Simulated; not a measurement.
**How far is PAW off for SrZn2?**

```
Sr Zn
1.0
    -2.38950    3.89750    3.91000
     2.38950   -3.89750    3.91000
     2.38950    3.89750   -3.91000
Sr Zn
2 4
Direct
  0.30200 0.05200 0.25000
  0.69800 0.94800 0.75000
  0.27400 0.33500 0.93900
  0.89600 0.33500 0.56100
  0.72600 0.66500 0.06100
  0.10400 0.66500 0.43900
```

Atom numbers follow the list: Sr1, Sr2, Zn3, Zn4, Zn5, Zn6.

The cell is COD entry 2310343, as deposited and not checked against the literature; nothing was relaxed.

Levels of theory: DFT, PBE, PAW with the program's default frozen-core files, scalar-relativistic; DFT, PBE, all-electron PAW with datasets made for the crystal, scalar-relativistic; DFT, PBE, all-electron LAPW, scalar-relativistic.

For PAW: a Γ-centred 6×9×9 k mesh, Fermi–Dirac smearing of 0.05 eV, cutoff 420 eV, no spin polarisation; this mesh doesn't keep the crystal's whole symmetry, which leaves small spurious terms. The crystal-made all-electron datasets (AE datasets) take a cutoff of 240 eV at this cell. LAPW targets a basis error of 1 meV/atom. The runs share mesh, smearing and spin set-up. Plane-wave (PAW) pressures include the program's estimate of the Pulay term.

Stress and pressure are positive in compression.

Levels count from the Fermi level.

```
                       quantity     PAW  AE datasets    LAPW
                 pressure (GPa)   -0.14        -0.15   -0.14
                stress xx (GPa)   -0.29        -0.29   -0.29
                stress yy (GPa)   -0.05        -0.06   -0.05
                stress zz (GPa)   -0.09        -0.09   -0.09
         force on Sr1, z (eV/Å)  -0.140       -0.140  -0.140
         force on Zn3, y (eV/Å)  -0.080       -0.081  -0.081
 highest filled level at X (eV)  -0.173       -0.174  -0.174
   lowest empty level at X (eV)   0.255        0.255   0.255
highest filled level at Σ0 (eV)  -0.929       -0.929  -0.929
  lowest empty level at Σ0 (eV)   0.639        0.639   0.639
```

PAW's pressure differs from the LAPW value by about 0.01 GPa or less.

Cost: 3 timed runs behind this (inputs of 6 atoms) took 81 s to 7.9 min of wall time each, on 2 threads (processor not recorded). The program was a development build.
